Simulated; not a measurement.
**SnPt3**

Computed with an electronic-structure code (plane waves, PAW, 420 eV cutoff): PBE with spin–orbit coupling, two-component spinors, Γ-centred 8×8×8 mesh, 0.05 eV Gaussian smearing. The datasets are the program's generated set soft_2.

```
Sn Pt
1.0
     4.05980    0.00000    0.00000
     0.00000    4.05980    0.00000
     0.00000    0.00000    4.05980
Sn Pt
1 3
Cartesian
  0.0000 0.0000 0.0000
  0.0000 2.0299 2.0299
  2.0299 0.0000 2.0299
  2.0299 2.0299 0.0000
```

The chain of runs began from a cell as deposited in COD, expanded in volume.

The run above is the reference. The same cell was run again with other input settings; several of them aren't fit for production, so the rows show the settings' effect and aren't properties of the material.

| keys changed | outcome | ΔE (meV/atom) | P (GPa) | gap on the mesh (eV) | cell moment (μB) | largest force component (eV/Å) | SCF iterations | rough core-seconds | new warnings |
| --- | --- | --- | --- | --- | --- | --- | --- | --- | --- |
| none (reference) | converged | 0.0 | 0.0 | metal | 0.00 (no moment typed) | 0.000 | – | – | – |
| hamiltonian.dispersion: "d4" | converged | – | -6.1 | metal | 0.00 (no moment typed) | 0.000 | 8 | 90 | – |
| hamiltonian.xc: "pbe" → "rpbe"; scf.lower_state_search: "standard" | converged | – | 3.5 | metal | 0.00 (no moment typed) | 0.000 | 8 | 90 | – |
| basis.ecutrho_ratio: 4 → 8 | converged | 0.0 | 0.0 | metal | 0.00 (no moment typed) | 0.000 | 8 | 50 | – |
| scf.mixing.algorithm: "broyden"; scf.mixing.beta: 0.3; accuracy: "high" | converged | 0.0 | 0.0 | metal | 0.00 (no moment typed) | 0.000 | 14 | 90 | – |

These changes also left energy (to 0.1 meV/atom), pressure, gap, moment and forces as in the reference: basis.xc_grid: 4; scf.convergence.dr2_threshold: 1e-05.

ΔE is the energy with the smearing extrapolated to zero. It is left out where the change alters the Hamiltonian or the spin treatment. The varied runs start from atomic densities (corrected by the program's trained start where that serves), with the default search for lower states unless a row changes it.

What happens with these changes: scf.occupations.width: 0.05 → null; scf.occupations.method: "gaussian" → "tetrahedron_uncorrected"; hamiltonian.dispersion: "d3bj"?

outcome converged, P (GPa) -6.8, gap on the mesh (eV) metal, cell moment (μB) 0.00 (no moment typed), largest force component (eV/Å) 0.000, SCF iterations 8, rough core-seconds 60, new warnings band table not solved further.

What happens with these changes: basis.ecutwfc: 420 → "600 eV"?

outcome converged, ΔE (meV/atom) -2.0, P (GPa) 0.0, gap on the mesh (eV) metal, cell moment (μB) 0.00 (no moment typed), largest force component (eV/Å) 0.000, SCF iterations 8, rough core-seconds 80.

The pair part of a dispersion correction pulls inward (a three-body part mostly pushes out), and in metals and ionic crystals with large ions it often overbinds.

2 further runs (cut off, refused for memory, with changed atoms or starts, or in doubt) are left out. The relaxed cell is 5 % larger in volume than the cell of this structure in the Crystallography Open Database (16.00 Å³/atom, 1981).

Hardware used for the timed runs behind this: 4 threads of Arm Neoverse N1. The hosts were shared with other jobs. The program was a development build.
